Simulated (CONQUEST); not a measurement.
# HfS (P-6m2) in CONQUEST: reference runs

How does HfS come out in PBE? The cell is run as given and disturbed.

All numbers are computed with CONQUEST 1.3; they aren't measurements. Logs are shortened: lines on timing, memory, paths and dates and some standing lists are left out, and cuts for length are marked.

## Step 1: The structure

Symmetry: P-6m2, No. 187, hexagonal system. The conventional cell has a = 3.385 Å, b = 3.385 Å, c = 3.429 Å, α = 90.00°, β = 90.00°, γ = 120.00°. Hf (site symmetry -6m2) has 6 S at 2.60 Å as nearest neighbours. S (site symmetry -6m2) is surrounded by 6 Hf at 2.60 Å.

The cell comes from a database or a generator and needn't be the stable form of this composition.

## Step 2: Single point, PBE

Conquest_input reads:

```
IO.Title HfS
IO.Coordinates coords.dat
IO.FractionalAtomicCoords T
IO.Iprint 2
IO.Iprint_init 1
General.NumberOfSpecies 2
General.PseudopotentialType hamann
AtomMove.TypeOfRun static
AtomMove.FullStress T
Grid.GridCutoff 120
DM.SolutionMethod diagon
Diag.MPMesh T
Diag.GammaCentred T
Diag.MPMeshX 8
Diag.MPMeshY 8
Diag.MPMeshZ 5
Diag.kT 0.00183747
minE.SCTolerance 1e-6
SC.MaxIters 100
IO.AtomChargeOutput T
IO.DumpChargeDensity T
IO.DumpTotPot T
%block ChemicalSpeciesLabel
1 178.490 Hf
2 32.070 S
%endblock
```

coords.dat reads:

```
    6.3970933125     0.0000000000     0.0000000000
    0.0000000000     6.4803167811     0.0000000000
    0.0000000000     0.0000000000    11.0800906373
4
  0.0000000000   0.0000000000   0.0000000000 1 T T T
  0.5000000000   0.0000000000   0.5000000000 1 T T T
  0.0000000000   0.5000000000   0.3333333330 2 T T T
  0.5000000000   0.5000000000   0.8333333330 2 T T T
```

Potentials or basis: PseudoDojo NC PBE, DZP, grid cutoff 120 Ha.

On the command line:

```bash
$ Conquest
```

Log:

```text
Simulation cell dimensions:     6.3971 a0 x     6.4803 a0 x    11.0801 a0

      Atomic coordinates (a0)
         Atom         X         Y         Z  Species
            1    0.0000    0.0000    0.0000        1
            2    3.1985    0.0000    5.5400        1
            3    0.0000    3.2402    3.6934        2
            4    3.1985    3.2402    9.2334        2

         Monkhorst-Pack mesh:   8 x   8 x   5 gamma-centred
        This calculation includes non-local pseudopotentials,
         with a maximum core radius of      8.28664387

    Job title: HfS
    Job to be run: static calculation

[... 5 lines left out ...]
      Using Fermi-Dirac smearing

    Integration grid size:     32 x   32 x   60

    Integration grid spacing:  0.200 a0 x 0.203 a0 x 0.185 a0

    Number of species:  2
    --------------------------------------------------------
    |   #  mass (au)  Charge (e)  SF Rad (a0)  NSF  Label  |
    --------------------------------------------------------
    |   1    178.490      12.000        8.505   19  Hf     |
    |   2     32.070       6.000        6.480   13  S      |
    --------------------------------------------------------
          SCF tolerance:                 0.00000100
          SCF iterations:               100

    The functional used will be GGA PBE96

           radial cut-off to be used is taken to be max PAO cut-off radius for this species:    8.286644

           greatest ang. mom. for making density from PAOs:  2

           radial cut-off to be used is taken to be max PAO cut-off radius for this species:    6.083497

           greatest ang. mom. for making density from PAOs:  2
    Minimum blocs/proc is      960. Maximum blocs/proc is      960
    set_atom_dens: In set_atomic_density, electrons :      36.000000000000
 matrix_size & matrix_size_padH =           64          64

    Screened ion int: energy:     -90.832511041883 Ha

    new_SC_potl: Starting.  Tolerance:  0.10000E-05

    PulayMixSC: Starting Pulay mixing, A_up =  0.500 A_dn =  0.500
    PulayMixSC: Spin non-polarised calculation.
          Harris-Foulkes Energy            :      -135.090732078541606 Ha
          GroundState Energy (E-(1/2)TS)   :      -135.090771229297388 Ha
          Free Energy (E-TS)               :      -135.090810380053171 Ha
          DFT Total Energy                 :      -135.069815206410112 Ha
          Total number of electrons        :        36.000000000000107
    PulayMixSC: Pulay iteration     1 residual:              0.20400E-02
          Harris-Foulkes Energy            :      -135.081450369485879 Ha
          GroundState Energy (E-(1/2)TS)   :      -135.081494966324442 Ha
          Free Energy (E-TS)               :      -135.081539563162977 Ha
          DFT Total Energy                 :      -135.079833760419177 Ha
          Total number of electrons        :        36.000016030198822
    PulayMixSC: Pulay iteration     2 residual:              0.83514E-03
          Harris-Foulkes Energy            :      -135.080798680911670 Ha
          GroundState Energy (E-(1/2)TS)   :      -135.080843994578970 Ha
          Free Energy (E-TS)               :      -135.080889308246270 Ha
          DFT Total Energy                 :      -135.080633567835633 Ha
          Total number of electrons        :        36.000025583829036
    PulayMixSC: Pulay iteration     3 residual:              0.37018E-03
          Harris-Foulkes Energy            :      -135.080754609995921 Ha
          GroundState Energy (E-(1/2)TS)   :      -135.080800838618842 Ha
          Free Energy (E-TS)               :      -135.080847067241791 Ha
          DFT Total Energy                 :      -135.080744162083306 Ha
          Total number of electrons        :        36.000032143006408
    PulayMixSC: Pulay iteration     4 residual:              0.64129E-04
          Harris-Foulkes Energy            :      -135.080748574618440 Ha
          GroundState Energy (E-(1/2)TS)   :      -135.080794549582777 Ha
          Free Energy (E-TS)               :      -135.080840524547114 Ha
          DFT Total Energy                 :      -135.080748540783816 Ha
          Total number of electrons        :        36.000034012169195
    PulayMixSC: Pulay iteration     5 residual:              0.37820E-05
          Harris-Foulkes Energy            :      -135.080748240688649 Ha
          GroundState Energy (E-(1/2)TS)   :      -135.080794229247573 Ha
          Free Energy (E-TS)               :      -135.080840217806468 Ha
          DFT Total Energy                 :      -135.080748228109201 Ha
          Total number of electrons        :        36.000034303480412
    PulayMixSC: Pulay iteration     6 residual:              0.14801E-05
          Harris-Foulkes Energy            :      -135.080748426143884 Ha
          GroundState Energy (E-(1/2)TS)   :      -135.080794407155793 Ha
          Free Energy (E-TS)               :      -135.080840388167729 Ha
          DFT Total Energy                 :      -135.080748426124842 Ha
          Total number of electrons        :        36.000033289385087
    PulayMixSC: Pulay iteration     7 residual:              0.44530E-07
    PulayMixSC: Reached SCF tolerance of  0.44530E-07 after      7 iterations
      | Number of electrons      =        36.000033
      |* band energy as 2Tr[K.H] =       -34.339948038841293 Ha
      |  screened ion-ion energy =       -90.832511041882640 Ha
      |  Ha correction           =         0.553516366725594 Ha
      |  XC correction           =       -10.461805898951150 Ha
      | GS Energy as E-(1/2)TS   =      -135.080794407155793 Ha
      | Free Energy as E-TS      =      -135.080840388167729 Ha
      |* Harris-Foulkes energy   =      -135.080748426143884 Ha
      |* DFT total energy        =      -135.080748426124842 Ha
      |  estimated accuracy      =        -0.000000000019043 Ha

    force: Forces on atoms (Ha/a0)
    force:  Atom   X              Y              Z
    force:     1   0.0000000000  -0.0000000000  -0.0000222150
    force:     2  -0.0000000000  -0.0000000000  -0.0000222150
    force:     3   0.0000000000  -0.0000000000  -0.0001278031
    force:     4  -0.0000000000   0.0000000000  -0.0001278031

    force: Maximum force :        0.00012780(Ha/a0) on atom         3 in z direction
    force: Force Residual:        0.00009173 Ha/a0
    force: Total stress:         -2.99095351     0.00000000     0.00000000 GPa
                             0.00000000    -3.80345716     0.00000000
                             0.00000000     0.00000000    -2.95906488
    force: Average pressure:      3.25115852 GPa

    force: Finished force
    get_E_and_F: Change in energy during last step of electronic optimisation: -0.18546E-06

    BIBLIOGRAPHY: Please consider citing the following references in the conquest.bib file

    CONQUEST:         Bowler2002pt, Miyazaki2004, Nakata2020
    Basis:            Bowler2019
    DM:               Bowler:2006xr
    Pseudopotentials: Hamann2013, Bowler2019
    XC functional:    Perdew1996
```

Run time: 53 s. Hardware: 1 thread of AMD EPYC 9R45 (Zen 5), shared host; peak memory 0.71 GiB.

What came out:

```yaml
Free_energy: -3675.7369 eV
Pressure: 3.3 GPa
Largest_force: 0.007 eV/Å
Band_gap_on_the_k_mesh: none (metal or under the smearing width)
Mulliken_charges: Hf +0.80; S -0.80 e
```

Forces in eV/Å, atoms in the order of the input:
```
Hf   0.000  0.000 -0.001
Hf   0.000  0.000 -0.001
S    0.000  0.000 -0.007
S    0.000  0.000 -0.007
```

Caveat: Mulliken charges move with the basis; the box holds several primitive cells, so bands are folded and the points are those of the box's own zone; the basis of atomic orbitals isn't converged, which shifts pressures, moduli and gaps. The run has no spin-orbit coupling, so splittings on Hf are missing.

## Step 3: Single point, PBE (atoms moved at random, drawn with an rms of 0.05 Å)

Changes to Conquest_input since step 2:

```diff
@@ -20,4 +20,2 @@
 IO.AtomChargeOutput T
-IO.DumpChargeDensity T
-IO.DumpTotPot T
 %block ChemicalSpeciesLabel
```

coords.dat reads:

```
    6.3970933125     0.0000000000     0.0000000000
    0.0000000000     6.4803167811     0.0000000000
    0.0000000000     0.0000000000    11.0800906373
4
  0.0050395000   0.0060000000   0.9973205000 1 T T T
  0.5050395000   0.0060000000   0.4973205000 1 T T T
  0.0047515000   0.5139230000   0.3324175000 2 T T T
  0.5047515000   0.5139230000   0.8324175000 2 T T T
```

Potentials or basis: PseudoDojo NC PBE, DZP, grid cutoff 120 Ha.

On the command line:

```bash
$ Conquest
```

It took 52 s on 1 thread of AMD EPYC 9R45 (Zen 5), shared host; peak memory 0.71 GiB.

It converged, with:

```yaml
Free_energy: -3675.7274 eV
Pressure: 3.6 GPa
Largest_force: 0.281 eV/Å
Band_gap_on_the_k_mesh: none (metal or under the smearing width)
Mulliken_charges: Hf +0.80; S -0.80 e
```

Forces in eV/Å, atoms in the order of the input:
```
Hf   0.002  0.243  0.105
Hf   0.002  0.243  0.105
S    0.005 -0.259 -0.108
S    0.005 -0.259 -0.108
```

Stress tensor (GPa, compression positive):
```
 3.49 -0.03  0.02
-0.03  4.43 -0.03
 0.02 -0.03  2.88
```

Levels at points of the mesh, in eV from the Fermi level:
```csv
k point,band 16,band 17,band 18,band 19,band 20,band 21
"(0.00, 0.00, 0.00)",-3.71,-3.12,-2.58,1.49,1.92,2.55
"(0.00, 0.50, 0.00)",-3.51,-1.11,-0.05,-0.03,2.05,2.16
"(0.50, 0.00, 0.00)",-4.99,-0.53,-0.53,0.48,0.48,0.78
"(0.50, 0.50, 0.00)",-5.07,-1.07,-1.07,3.60,3.60,3.68
```

Caveat: Mulliken charges move with the basis; the box holds several primitive cells, so bands are folded and the points are those of the box's own zone; the basis of atomic orbitals isn't converged, which shifts pressures, moduli and gaps. Spin-orbit coupling is left out, which matters for the levels of Hf.
